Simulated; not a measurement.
**Cu2S: convergence with n extra bands**

Cu2S:

```
Cu S
1.0
     0.00000    2.77648    2.77648
     2.77648    0.00000    2.77648
     2.77648    2.77648    0.00000
Cu S
2 1
Direct
  0.25000 0.25000 0.25000
  0.75000 0.75000 0.75000
  0.00000 0.00000 0.00000
```

The cell comes from a database or a generator and needn't be the stable form of this composition.

```yaml
Program: an electronic-structure code
Task: convergence study
Functional: PBEsol
Potentials_or_basis: built-in PAW
Cutoff: "420 eV (not typed: the program's choice for these potentials)"
k_mesh: 7 × 7 × 7
Occupations: gaussian, width 0.05 eV
Spin: no spin polarisation
```

These are the settings of the first run; the series varies n extra bands, with any setting tied to it.

Hardware: 2 threads of Arm Neoverse V1 (shared host).

| n extra bands | energy less the tightest run, at zero smearing (meV/atom) | SCF cycles | CPU time (s) | peak memory (GiB) |
| --- | --- | --- | --- | --- |
| 1 | 0.00 | 7 | 2 | 0.3 |
| 2 | 0.00 | 7 | 1.7 | 0.3 |
| 4 | 0.00 | 7 | 1.8 | 0.3 |
| 8 | 0.00 | 7 | 2 | 0.3 |
| 16 | 0.00 | 7 | 2.2 | 0.3 |
| 32 | 0.00 | 7 | 2.8 | 0.31 |

Against the tightest run, the energy stays within 1 meV/atom from 1 on. The tightest run that finished is the yardstick and may itself not be fully converged.

Caveat, for the tightest run too: the run has no spin polarisation.
